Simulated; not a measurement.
Runs of the program on MnPd. It takes space group Pm-3m (No. 221, cubic). The conventional cell has a = 3.110 Å, b = 3.110 Å, c = 3.110 Å, α = 90.00°, β = 90.00°, γ = 90.00°. Pd (site symmetry m-3m) is surrounded by 8 Mn at 2.69 Å. Around Mn (site symmetry m-3m) lie 8 Pd at 2.69 Å. The cell comes from a database or a generator and needn't be the stable form of this composition.

```tsv
task	level	cell	k mesh	points for each segment of the path	gap on the mesh (eV)	pressure (GPa)	moment (μB)	relaxed volume (Å³/atom)
band structure	revPBE	as given	9 × 9 × 9	14	none	4.5	4.39	-
phonons	LDA	as given	7 × 7 × 7	-	none	-	4.49	-
relaxation of cell and atoms	revPBE	relaxed	9 × 9 × 9	-	none	0.0	4.46	15.60
relaxation of cell and atoms	RPBE+D4	relaxed	9 × 9 × 9	-	none	0.0	(b)	14.90
relaxation of cell and atoms	RPBE	relaxed	9 × 9 × 9	-	none	0.0	4.49	15.76
band structure	BLYP	as given	9 × 9 × 9	14	none	8.0	4.30	-
relaxation of cell and atoms	BLYP+D4	relaxed	9 × 9 × 9	-	none	0.0	4.30	(a)
relaxation of cell and atoms	PBEsol	relaxed	9 × 9 × 9	-	none	0.0	4.31	14.40
```

Alike in all rows: potentials or basis built-in PAW; spin collinear, ferromagnetic start; cutoff (eV) 420; smearing fermi-dirac 0.05 eV.

**Question.** Fill in the values left out.

**Answer.** (a) 15.10; (b) 4.38.

Caveats: the PAW data sets come from PBE, with cores solved anew for the run's functional, which leaves a small shift of forces and pressure; the plane-wave basis is chosen anew once the cell has moved, so the energies of steps on either side of that aren't comparable (some runs); pairwise dispersion overbinds metals, which lowers pressure and volume (some runs).

A k mesh can miss the band edges, and the runs leave out spin-orbit coupling on Pd.

A gap of «none» marks a metal or a gap under the smearing width.

Runs at the PBE level aren't shown here.

Timing: 8 timed runs behind this took 2.6 to 12 s of wall time each (median 7.3 s), on 2 threads of various Arm Neoverse and Intel Xeon processors. For example: revPBE band structure (2 atoms), 2.6 s; BLYP band structure (2 atoms), 4 s; LDA phonon run, 6.3 s; BLYP+D4 cell relaxation (2 atoms), 8.3 s; RPBE+D4 cell relaxation (2 atoms), 10 s; PBEsol cell relaxation (2 atoms), 12 s. The times give a sense of scale, and aren't a controlled comparison. The hosts were shared, so the times are rough. The program was a development build.
